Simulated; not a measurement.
# Ir (Fm-3m): equation of state with a fit

Where is the equilibrium volume of Ir (Fm-3m), and how stiff is it? Aim: an equation of state with a fit, for Ir (Fm-3m), run from a script.

The COD entry's cell or inner coordinates are ideal or old and differ from later refinements, so a difference from it is no clean test against experiment.

Computed with an electronic-structure code, driven from Python. Level of theory: DFT revPBE, plane waves, PAW.

## 1. The system

It takes space group Fm-3m (No. 225, cubic). Conventional cell: a = 3.831 Å, b = 3.831 Å, c = 3.831 Å, α = 90.00°, β = 90.00°, γ = 90.00°. Around Ir (site symmetry m-3m) lie 12 Ir at 2.71 Å.

No structure file is read: the coordinates are typed or built in the script.

## 2. The script

Contents of ir.py:

```python
# -*- coding: utf-8 -*-
import dft as az
import numpy as np

VECTORS = np.array([
    [0.0, 1.9156, 1.9156],
    [1.9156, 0.0, 1.9156],
    [1.9156, 1.9156, 0.0],
])
SITES = [
    ("Ir", [0.0, 0.0, 0.0]),
]


def crystal_on(cell):
    crystal = az.Crystal(lattice=az.Lattice.of(cell))
    for symbol, position in SITES:
        crystal = crystal.atom(symbol, position)
    return crystal

volumes, energies = [], []
for scale in np.linspace(0.88, 1.12, 7):
    cell = VECTORS * scale ** (1 / 3)
    setup = (
        crystal_on(cell).calculation()
        .functional("revpbe")
        .occupations("fermi_dirac", width=0.15)
        .mixing("broyden", preconditioner="kerker_dos")
        .scf(extra_bands=4, lower_state_search="standard")
        .basis(500)
        .kpoints(12, 12, 12)
    )
    rep = setup.run().report
    volumes.append(abs(np.linalg.det(cell)) / len(SITES))
    energies.append(rep["free_energy_ev"] / len(SITES))
    print(f"V = {volumes[-1]:8.4f} A^3/atom  F = {energies[-1]:.5f} eV/atom")

x = np.array(volumes) ** (-2 / 3)
poly = np.polynomial.Polynomial.fit(x, energies, 3).convert()
roots = poly.deriv().roots()
x0 = min((r.real for r in roots if abs(r.imag) < 1e-9 and poly.deriv(2)(r.real) > 0), key=lambda r: abs(r - x.mean()))
v0 = x0 ** -1.5
b0 = 4 / 9 * poly.deriv(2)(x0) * v0 ** (-7 / 3) * 160.21766
b1 = 4 + 2 / 3 * x0 * poly.deriv(3)(x0) / poly.deriv(2)(x0)
print(f"V0 = {v0:.4f} A^3/atom, B0 = {b0:.1f} GPa, dB/dP = {b1:.2f}")
```

## 3. The calls as engine input

The engine receives this input (first run):

```yaml
crystal:
  lattice:
    - [0.0, 1.835688775637894, 1.835688775637894]
    - [1.835688775637894, 0.0, 1.835688775637894]
    - [1.835688775637894, 1.835688775637894, 0.0]
  atoms:
    - { symbol: Ir, position: [0.0, 0.0, 0.0] }
basis:
  ecutwfc: 500.0
kpoints:
  mp_grid:
    grid: [12, 12, 12]
hamiltonian:
  xc: revpbe
scf:
  n_extra_bands: 4
  lower_state_search: standard
  mixing:
    algorithm: broyden
    preconditioner: kerker_dos
  occupations:
    method: fermi_dirac
    width: 0.15
```

## 4. Launch

Command:

```console
$ python ir.py
```

**Question.** Where does the minimum lie against the volume typed, and how stiff is the crystal?

The runs gave:

| quantity | value |
| --- | --- |
| runs compared | 7 |
| range of energy | 510.30 meV/atom |
| lowest point, volume (Å³/atom) | 14.621 |
| equilibrium volume (fit) | 14.63 Å³/atom |
| bulk modulus (fit) | 332 GPa |

**Reading.** A third-order Birch-Murnaghan fit through the 7 points has its minimum at 14.63 Å³ an atom, 4.1 % above the typed cell, with a bulk modulus of 332 GPa. From that minimum the energy rises by 510.3 meV an atom on the compressed side and 75.4 meV on the expanded side. Notes:
- Spin is left out of this run.
- For a metal this k-point mesh is coarse: on a finer one energies can move by several to tens of meV an atom and pressures by half a GPa or more, differences at one mesh by less.
- A Fermi-Dirac width this large means warm electrons, whose thermal share enters the free energy.
- Of the deposited cell: the entry's cell lengths or inner coordinates differ somewhat from later room-temperature determinations.
- Spin-orbit coupling, which matters for elements this heavy, is left out.

**Sources of the measured values.**

Iridium (fcc metal, Fm-3m): electronic spectra and dielectric response

Iridium is a face-centred cubic metal held together largely by a broad, partly filled 5d band that crosses the Fermi level, so its low-energy optical response joins free-carrier and interband parts. Reflectivity of a sputtered polycrystalline film on oxidised silicon at room temperature, analysed by Kramers–Kronig transformation and Drude–Lorentz fitting, gives a bound-charge dielectric constant at zero frequency of 48 ± 10 [3]. This excludes the Drude term and corresponds to the interband part of a calculated response. Because the crystal is cubic, the film gives the same optical information as a single crystal [3]. The interband absorption peaks include those at 1.0, 1.9, 3.1 and 4.2 eV; they are assigned to transitions from occupied to empty 5d bands with the help of a calculated density of states [3].

Valence-band photoemission on iridium powder places the d-band centre at −3.99 eV relative to the Fermi level [4]. The spectrum samples occupied states only, so a centre taken over the whole d band would lie higher.

The empty 5d states appear at the L₃ edge. The fitted white-line maximum of a powder at room temperature is at 11218.1 ± 0.1 eV [1], while the first derivative for a metal foil gives a threshold of 11215.8 eV [2]. The two mark different points of the edge and need not coincide.

For the metallic component of the 4f₇/₂ and 4f₅/₂ core levels, photoemission gives about 61.0 and 64.0 eV in an anodised Ir(Ni) film on glassy carbon [5], and 60.8 and 63.8 eV in a partly oxidised film grown by atomic layer deposition on NiO/Ni/ZrO₂/n-Si [6]. The spin-orbit splitting is 3.0 eV in both.

Sources

[1] "Spin-Orbit Coupling in Iridium-Based 5d Compounds Probed by X-ray Absorption Spectroscopy" (2012, arXiv:1205.6540)
[2] "Iridium Single Atoms to Nanoparticles: Nurturing the Local Synergy with Cobalt‐Oxide Supported Palladium Nanoparticles for Oxygen Reduction Reaction" (2024, doi:10.1002/advs.202404076)
[3] "Dielectric constants of Ir, Ru, Pt, and IrO2: Contributions from bound charges" (2006, arXiv:cond-mat/0607027)
[4] "Sub-10-nm-sized Au@AuxIr1−x metal-core/alloy-shell nanoparticles as highly durable catalysts for acidic water splitting" (2024, doi:10.1093/nsr/nwae056)
[5] "Oxygen Evolution Reaction at IrO2/Ir(Ni) Film Electrodes Prepared by Galvanic Replacement and Anodization: Effect of Precursor Ni Film Thickness" (2019, doi:10.3390/molecules24112095)
[6] "Atomically dispersed iridium catalysts on silicon photoanode for efficient photoelectrochemical water splitting" (2023, doi:10.1038/s41467-023-36335-0)

Cost: 8 timed runs behind this took 0.46 to 4.8 s of wall time each (median 0.54 s), on one thread of Arm Neoverse V2. The hosts were shared with other jobs. The program was a development build.
